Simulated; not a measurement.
CsCaBr3 (Pm-3m) from a database of computed structures, relaxed with r2SCAN in a PAW code. Space group Pm-3m (No. 221), cubic; conventional cell a = 5.707 Å, 37.17 Å³ an atom. Around Cs lie 12 Br at 4.04 Å; around Ca lie 6 Br at 2.85 Å; around Br lie 2 Ca at 2.85 Å and 4 Cs at 4.04 Å.

The axes x, y and z are those of this cell:
```
Cs Ca Br
1.0
     5.70663    0.00000    0.00000
     0.00000    5.70663    0.00000
     0.00000    0.00000    5.70663
Cs Ca Br
1 1 3
Direct
  0.00000 0.00000 0.00000
  0.50000 0.50000 0.50000
  0.50000 0.00000 0.50000
  0.00000 0.50000 0.50000
  0.50000 0.50000 0.00000
```

Unstrained: PBE gives an indirect gap of 4.484 eV, from R to Γ; the least direct gap is 4.732 eV at Γ. r2SCAN gives an indirect gap of 5.204 eV, from R to Γ; the least direct gap is 5.461 eV at Γ. HSE06 gives an indirect gap of 5.637 eV, from R to Γ; the least direct gap is 5.894 eV at Γ. Meshes: PBE 4×4×4, r2SCAN 4×4×4, HSE06 4×4×4. Strains are changes of length per length. After each strain the atoms were relaxed again with r2SCAN within the symmetry that the strain leaves, so tilts or polar shifts that break it weren't tested; points keep the names that they have in the unstrained zone. Calculated for a static, non-magnetic cell.

Task: Apply uniaxial +1.87 % along x, other directions held. How far does the gap move, against the unstrained cell?

Result: PBE: the gap goes from 4.484 to 4.411 eV (-0.073 eV). r2SCAN: the gap goes from 5.204 to 5.127 eV (-0.077 eV). HSE06: the gap goes from 5.637 to 5.560 eV (-0.077 eV). The r2SCAN energy rises by 1.8 meV an atom.

Task: Estimate what isotropic +5.66 % on every length does to the gap.

Result: PBE: the gap goes from 4.484 to 4.005 eV (-0.479 eV). r2SCAN: the gap goes from 5.204 to 4.707 eV (-0.497 eV). HSE06: the gap goes from 5.637 to 5.134 eV (-0.503 eV). The r2SCAN energy rises by 61.0 meV an atom.

Task: One strain changed the r2SCAN stress by xx +0.24, yy +1.42, zz +0.24 GPa (compression positive) and the gap by +0.058 eV (PBE), +0.060 eV (r2SCAN), +0.061 eV (HSE06). Which kind of strain was it, and roughly how large?

Result: Uniaxial -2.49 % along y, other directions held. The pattern of the stress gives the kind; the size needs the stiffness, so it is an estimate.

Spin-orbit coupling is left out.

The meshes of the hybrids are coarse, so their gaps aren't converged to the digits shown.

Wall-clock times with 5 atoms in the input: PBE single point (4 runs), 1.4 to 2.6 s each; r2SCAN single point (4 runs), 3.3 to 5.5 s each; HSE06 single point (4 runs), 67 to 85 s each. They ran on 4 threads of Arm Neoverse V1. Launch command: `dft run input.yaml --threads 4 --pin off --max-ram 4608MiB --backend cpu --events-out ev --progress --plain --runs-dir out`. This isn't a like-for-like benchmark. The hosts were shared, so the times are rough. The program was a development build.
